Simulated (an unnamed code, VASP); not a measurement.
**One calculation of BN, two programs**

```
CELL_PARAMETERS angstrom
2.54141 0.00000 0.00000
-1.27071 2.20093 0.00000
0.00000 0.00000 4.20428
ATOMIC_POSITIONS crystal
B 0.66667 0.33333 0.00017
B 0.33333 0.66667 0.50017
N 0.66667 0.33333 0.37483
N 0.33333 0.66667 0.87483
```

Measurements of this composition are mostly on another form, of space group No. 194.

Alike in both runs: functional r2SCAN; dispersion D3(BJ); k mesh 10 × 10 × 6; occupations gaussian, width 0.05 eV; no spin polarisation.

The unnamed code relaxed the structure, and its values are those at the end. VASP's run is a single point on that final structure, the one shown.

```csv
,VASP,unnamed code
version,VASP 6.6.1,unnamed code
potentials or method,"VASP PAW PBE potentials, release 64 (B, N)","scalar-relativistic, plane waves, PAW"
plane-wave cutoff (eV),520,500
valence electrons in the cell,16,16
```

The unnamed code gave:

| Quantity | Value |
| --- | --- |
| gap on the k mesh at the Fermi level (eV) | 5.95 |
| least direct gap on the mesh (eV) | 9.02 |
| pressure (GPa) | -1.6 |
| rms of the force components (eV/Å) | 0.005 |

Task: What did VASP give for the same quantities?

Result: gap on the k mesh at the Fermi level (eV): 5.92; least direct gap on the mesh (eV): 8.99; pressure (GPa): -0.5; rms of the force components (eV/Å): 0.006.

The functional is the same, so the differences come from potentials, cutoffs and numerics. The unnamed code warned: «dispersion_damping_borrowed».

Caveats: the PAW data sets were made with another functional, which shifts forces and pressure a little (VASP). r2SCAN opens gaps a little over a GGA but as a rule still falls short of measured ones. A k mesh can miss the band edges.

Cost of the runs:

|  | unnamed code | VASP |
| --- | --- | --- |
| wall time | 9.3 s | not given |
| run on | 1 thread | 1 core |
| processor | Intel Xeon Platinum 8488C (Sapphire Rapids) | Intel Xeon Platinum 8488C (Sapphire Rapids) |
| launch command | `dft run input.yaml --threads 1 --pin off --max-ram 2560MiB --backend cpu --events-out ev --progress --plain --runs-dir out` | `mpirun -np 1 vasp_std > vasp.out` |

Each run was timed once on a host shared with other jobs, which can slow it. The unnamed code's time covers its whole relaxation, of 2 steps. The unnamed code was a development build. These times show the scale of the cost.
